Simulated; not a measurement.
**Notes on K₄BeP₂**

```yaml
crystal:
  lattice:
    - [5.65685, 0.00000, 0.00000]
    - [-2.82842, 4.89897, 0.00000]
    - [0.00000, -3.26598, 8.48054]
  atoms:
    - { symbol: P, position: [0.07885, 0.15770, 0.23655] }
    - { symbol: P, position: [0.92115, 0.84230, 0.76345] }
    - { symbol: K, position: [0.37662, 0.75324, 0.12986] }
    - { symbol: K, position: [0.62338, 0.24676, 0.87014] }
    - { symbol: K, position: [0.20862, 0.41724, 0.62586] }
    - { symbol: K, position: [0.79138, 0.58276, 0.37414] }
    - { symbol: Be, position: [0.00000, 0.00000, 0.00000] }
```

The numbers come from plane-wave PAW DFT: PBEsol, no spin polarisation, 420 eV, 6×6×6 Γ-centred k points, methfessel-paxton occupations (width 0.0746 eV). Nothing was relaxed.

How is the charge shared?

Bader charges in e: K +0.73, Be +1.42, P -2.17. In the mean Be gives up most and P takes most.

Metal or insulator? Give the gap.

The gap is 0.99 eV, indirect (the least direct gap found is 1.02 eV). A semilocal functional usually gives too small a gap.

Is it stable against the elements?

-0.36 eV an atom against the elements' usual phases (free molecules for gases, crystals otherwise, with no correction for O₂ or N₂), so it is bound against them; other compounds may still compete. Relaxing would lower it.

What does the stress say?

The pressure is -1.2 GPa (compression positive), so with the atoms held at these fractions the cell would first shrink.

Where is the largest force?

The largest is on P1 (and as large on other atoms): 0.06 eV/Å, components (0.00, 0.00, -0.06). It makes 0° with the line to a nearest neighbour, Be7 at 2.01 Å, pointing towards it.

Which orbitals make up the band edges?

Within 0.7 eV of the edges, the states project mainly on P p (88 %) below the gap and on K s (61 %) and P s (19 %) above it.

Origin: a database entry at a rescaled volume.

Run time: the run behind this (7 atoms in its input) took 48 s (wall time) on one thread (processor not recorded). The program was a development build.
